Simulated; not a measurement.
Crystal: CdBr2.

```
Cd Br
1.0
     1.97500    1.14027    6.22333
    -1.97500    1.14027    6.22333
     0.00000   -2.28053    6.22333
Cd Br
1 2
Cartesian
  0.0000 0.0000 0.0000
  0.0000 0.0000 14.0025
  0.0000 0.0000 4.6675
```

Base run:

| Property | Result |
| --- | --- |
| Program | unnamed code |
| Functional | PBEsol |
| Potentials or basis | built-in PAW |
| Cutoff | 420 eV (not typed: the program's choice for these potentials) |
| k mesh | 5 × 5 × 5 |
| Occupations | fermi-dirac, width 0.05 eV |
| Spin | no spin polarisation |

Its results: band gap on the k mesh 2.74 eV, indirect (least direct gap 2.92 eV); pressure 0.6 GPa; largest force 0.012 eV/Å.

Task: The run is repeated on the same cell with these changes: functional from PBEsol to r2SCAN; cutoff from 420 eV (not typed: the program's choice for these potentials) to 500 eV (not typed: the program's choice for these potentials). What comes out?

Result: Band gap on the k mesh 3.53 eV, indirect (least direct gap 3.71 eV); pressure 2.1 GPa; largest force 0.126 eV/Å.

r2SCAN gives the wider gap, since meta-GGAs in the generalised Kohn-Sham scheme recover part of the derivative discontinuity.

Caveats: the cell's inner coordinates are idealised or old, which leaves forces on the atoms; the PAW data sets come from PBE, with cores solved anew for the run's functional, which leaves a small shift of forces and pressure.

Wall times with 3 atoms in the input: PBEsol band structure, 3.4 s; r2SCAN band structure, 7.8 s. They ran on 2 threads of Intel Xeon Platinum 8259CL (Skylake/Cascade Lake). Launch command: `dft run input.yaml --threads 2 --pin off --max-ram 5632MiB --backend cpu --events-out ev --progress --plain --runs-dir out`. Each time covers all that its run computed. The hosts were shared, and the program was a development build.
